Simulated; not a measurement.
Crystal: ZrO2.

```
CELL_PARAMETERS angstrom
5.42060 0.00000 0.00000
-1.93807 5.06841 0.00000
-1.70992 -2.48582 4.88659
ATOMIC_POSITIONS crystal
Zr 0.50000 0.00000 0.00000
Zr 0.68254 0.81711 0.49966
Zr 0.31746 0.18289 0.50034
O 0.32644 0.82661 0.23045
O 0.87397 0.03165 0.28554
O 0.46460 0.62533 0.71211
O 0.12603 0.96835 0.71446
O 0.53540 0.37467 0.28789
O 0.67356 0.17339 0.76955
```

The cell comes from a database or a generator and needn't be the stable form of this composition.

Base run:

```yaml
Program: an electronic-structure code
Functional: r2SCAN
Potentials_or_basis: built-in PAW
Cutoff: 500 eV
Density_cutoff: 2000 eV
k_mesh: 5 × 5 × 5
Occupations: fermi-dirac, width 0.05 eV
Spin: no spin polarisation
```

Its results: band gap on the k mesh 4.62 eV, indirect (least direct gap 5.00 eV); pressure -0.2 GPa; largest force 0.024 eV/Å.

Q: The run is repeated on the same cell with these changes: hubbard terms from none to Zr d U = 8 eV; hubbard projectors from none to ortho-atomic (the default). What comes out?

A: Band gap on the k mesh 5.67 eV, direct; pressure 8.0 GPa; largest force 0.294 eV/Å.

The U term pushes filled and empty states of the shell apart.

Caveats: the PAW data sets come from PBE, with cores solved anew for the run's functional, which leaves a small shift of forces and pressure; odd divisions of the mesh miss points on the zone boundary, where band edges often lie, so the gap on the mesh can be too wide (some runs); the density of states is complete only up to the lowest level of the last band computed (some runs).

A k mesh can miss the band edges.

Not every run made on this cell is shown here.

Cost: of two timed runs behind this (inputs of 9 atoms), the shorter took 26 s of wall time and the longer 64 s, on 4 threads of Arm Neoverse N1 or Arm Neoverse V1. For example: r2SCAN band structure, 26 s. Launch command: `dft run input.yaml --threads 4 --pin off --max-ram 11264MiB --backend cpu --events-out ev --progress --plain --runs-dir out`. The hosts were shared with other jobs. The program was a development build.
